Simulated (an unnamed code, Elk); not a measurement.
# Changing the Hamiltonian for AlP

```xyz
2
Lattice="0.0000 2.7255 2.7255 2.7255 0.0000 2.7255 2.7255 2.7255 0.0000" Properties=species:S:1:pos:R:3 pbc="T T T"
Al    0.0000    0.0000    0.0000
P     4.0882    4.0882    4.0882
```

Atoms are numbered in the order listed.

The cell is COD entry 9008831, as deposited and not checked against the literature; nothing was relaxed. It is an old determination, and later ones may differ.

All numbers below come from Elk 11.2.3 with local patches, DFT, PBE, all-electron APW+lo, Dirac cores, scalar-relativistic bands.

Numerical set-up: a Γ-centred 10×10×10 k mesh, Fermi–Dirac smearing of 0.0816 eV, R·Kmax = 8 on the mean sphere radius, lmax = 10, no spin polarisation; local orbitals for empty d or f shells were added to the species files; the unnamed code's LAPW agrees with Elk's plain run of this crystal within 0.15 eV in the gap (where the two part, Elk's levels and gaps are left out).

Sphere radii are held at Al 2.05, P 2.05 bohr in all runs.

```csv
run,gap on the k mesh (eV),sphere charge Al1 (e),sphere charge P2 (e)
base (PBE),1.57,10.997,13.018
spin-orbit coupling on,1.55,10.997,13.018
functional LDA,?,11.013,13.015
```

Q: What belongs in the row "functional LDA", column "gap on the k mesh (eV)"?

A: 1.44.

Wall-clock times with 2 atoms in the input: unnamed code, 20 s on one thread (processor not recorded). The unnamed code was a development build.
